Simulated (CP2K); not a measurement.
## GeSe under changes of volume

One of the cells (22.151 Å³/atom); the others are scaled copies at fixed shape and fractional positions:

```
Se Ge
1.0
     3.97175    0.00000    0.00000
     1.98588    3.43964    0.00000
     1.98588    1.14655    3.24292
Se Ge
1 1
Direct
  0.50000 0.50000 0.50000
  0.00000 0.00000 0.00000
```

Measurements of this composition are mostly on another form, of space group No. 62.

* Program: CP2K 2026.2
* Functional: PBEsol
* Potentials or basis: POTENTIAL_UZH Se GTH-PBE-q6, Ge GTH-PBE-q4; TZVP-MOLOPT-PBE-GTH basis
* Density cutoff: 6123 eV
* k mesh: 8 × 8 × 8
* Occupations: fermi-dirac, width 0.01 eV
* Spin: no spin polarisation

```tsv
volume (Å³/atom)	energy over the lowest point (meV/atom)	pressure (GPa)	gap on the mesh (eV)
20.822	17.56	4.5	0.50
21.265	7.38	2.8	0.42
21.708	1.68	1.3	0.35
22.151	0.00	-0.1	0.28
22.594	?	?	?
23.037	7.18	-2.4	0.14
23.481	15.35	-3.4	0.08
```

What does the run at 22.594 Å³/atom give?

Energy over the lowest point 1.95 meV/atom; pressure -1.3 GPa; gap on the mesh 0.21 eV.

Worked out: A Birch-Murnaghan fit of order 3 (a polynomial in V^(-2/3)) to the other rows has its minimum at 22.13 Å³/atom with B0 = V·E''(V) = 66 GPa and B' = 4.3. It gives 1.96 meV/atom at 22.594 Å³/atom, against the run's 1.95, and -dE/dV = -1.3 GPa, against -1.3.

Energies are extrapolated to zero smearing.

Caveats: the potentials were made for another functional, which shifts forces and pressure; the basis of atomic orbitals isn't converged, which shifts pressures, moduli and gaps.

A mesh can miss the band edges. Spin-orbit coupling on Ge, Se is left out.

Run times: 7 timed runs behind this (PBEsol single point; inputs of 2 atoms) needed 19 to 26 s of wall time each (median 24 s), on one thread of Intel Xeon Platinum 8259CL (Skylake/Cascade Lake). Launch command: `OMP_NUM_THREADS=1 cp2k.psmp -i gese_eos.inp -o gese_eos.out`. The hosts were shared with other jobs.
